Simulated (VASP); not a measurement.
Wanted: the native input for a VASP 6.6.1 run.

```
Task                   : single point
Functional             : PBE
Potentials or basis    : VASP PAW PBE potentials, release 64 (Ti_sv, Sn_d)
Cutoff                 : 520 eV
k mesh                 : 6 × 6 × 4
Occupations            : gaussian, width 0.1 eV
Spin                   : no spin polarisation
Dipole correction      : no
Further INCAR settings : ALGO = Fast; EDIFF = 1e-06; NBANDS = 47
```

The structure of Ti2Sn lies in POSCAR:

```
Ti2Sn
1.0
    4.7353534700      0.0000000000      0.0000000000
   -2.3676767300      4.1009364100      0.0000000000
    0.0000000000      0.0000000000      5.6188616800
Ti Sn
4 2
Direct
    0.6666666900      0.3333333400      0.2500000000
    0.3333333400      0.6666666900      0.7500000000
    0.0000000000      0.0000000000      0.0000000000
    0.0000000000      0.0000000000      0.5000000000
    0.6666666900      0.3333333400      0.7500000000
    0.3333333400      0.6666666900      0.2500000000
```

The cell comes from a database or a generator and needn't be the stable form of this composition.

The input as run:

INCAR

```
PREC = Accurate
ENCUT = 520
EDIFF = 1E-6
ISMEAR = 0
SIGMA = 0.1
LREAL = False
LASPH = True
NELM = 100
ALGO = Fast
ISIF = 2
LWAVE = False
LCHARG = False
GGA = PE
NBANDS = 47
```

KPOINTS

```
regular mesh
0
Gamma
  6 6 4
```

Potentials or basis: VASP PAW PBE potentials, release 64 (Ti_sv, Sn_d).

The run is started by

```bash
$ cat potpaw_PBE.64/Ti_sv/POTCAR potpaw_PBE.64/Sn_d/POTCAR > POTCAR
$ mpirun -np 1 vasp_std > vasp.out
```

Results of the run:

| Item | Value |
| --- | --- |
| Pressure | 1.4 GPa |
| Band gap on the k mesh | none (metal or under the smearing width) |

Wall time 3.3 min on 1 thread of Intel(R) Xeon(R) 6975P-C (Granite Rapids), on a shared host, peak memory 0.27 GiB.
